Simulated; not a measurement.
Single points with r2SCAN, PAW, spin-restricted, at the geometries given.

**Question.** Rank them by band gap on the k mesh, smallest first (a metal counts as zero).
A.
LaInSe2O (500 eV, 6×6×2 mesh on the cell that ran, as a rule the primitive one, fermi-dirac 0.1 eV)
```cif
data_structure
_symmetry_space_group_name_H-M 'Pmmn:1'
_symmetry_Int_Tables_number 59
_cell_length_a 4.1461
_cell_length_b 4.1580
_cell_length_c 12.9322
_cell_angle_alpha 90.000
_cell_angle_beta 90.000
_cell_angle_gamma 90.000
_cell_volume 222.95
loop_
_atom_site_label
_atom_site_type_symbol
_atom_site_symmetry_multiplicity
_atom_site_Wyckoff_symbol
_atom_site_fract_x
_atom_site_fract_y
_atom_site_fract_z
_atom_site_occupancy
La1 La 2 a 0.00000 0.00000 0.09813 1
In1 In 2 a 0.00000 0.00000 0.60748 1
Se1 Se 2 a 0.00000 0.00000 0.41120 1
Se2 Se 2 a 0.00000 0.00000 0.79070 1
O1 O 2 b 0.50000 0.00000 0.00000 1
```
B.
BaTiO3 (500 eV, 6×6×6 mesh on the cell that ran, as a rule the primitive one, fermi-dirac 0.1 eV)
Space group Amm2 (No. 38). a = 3.966 Å, b = 5.648 Å, c = 5.666 Å, α = 90.00°, β = 90.00°, γ = 90.00°
```csv
atom,site,symmetry,x,y,z
Ba,2a,mm2,0.0000,0.0000,0.0000
Ti,2b,mm2,0.5000,0.0000,0.4921
O,2a,mm2,0.0000,0.0000,0.5079
O,4e,m..,0.5000,0.2456,0.2519
```
C.
B2Rh3Cl (500 eV, 6×6×10 mesh on the cell that ran, as a rule the primitive one, methfessel-paxton 0.072 eV)
```cif
data_structure
_symmetry_space_group_name_H-M 'P6/mmm'
_symmetry_Int_Tables_number 191
_cell_length_a 5.5153
_cell_length_b 5.5153
_cell_length_c 2.8615
_cell_angle_alpha 90.000
_cell_angle_beta 90.000
_cell_angle_gamma 120.000
_cell_volume 75.38
loop_
_atom_site_label
_atom_site_type_symbol
_atom_site_symmetry_multiplicity
_atom_site_Wyckoff_symbol
_atom_site_fract_x
_atom_site_fract_y
_atom_site_fract_z
_atom_site_occupancy
B1 B 2 c 0.33333 0.66667 0.00000 1
Cl1 Cl 1 a 0.00000 0.00000 0.00000 1
Rh1 Rh 3 g 0.50000 0.00000 0.50000 1
```

**Answer.** C (metal), A (1.44 eV), B (2.24 eV).

Origins: BaTiO3, a database entry at a rescaled volume; LaInSe2O, a known structure type with other elements, at an estimated volume; B2Rh3Cl, a known structure type with other elements, at an estimated volume. Caveats for one or more cells: many states at the Fermi level without spin polarisation, so a magnetic state may lie lower.

Timing: 3 timed runs behind this (inputs of 6 to 10 atoms) took 86 s to 3.2 min of wall time each, on one thread of Arm Neoverse V1 or Intel Xeon Platinum 8375C (Ice Lake). Launch command: `dft run input.yaml --threads 1 --pin off --max-ram 2560MiB --backend cpu --events-out ev --progress --plain --runs-dir out`. The hosts were shared, and the program was a development build.
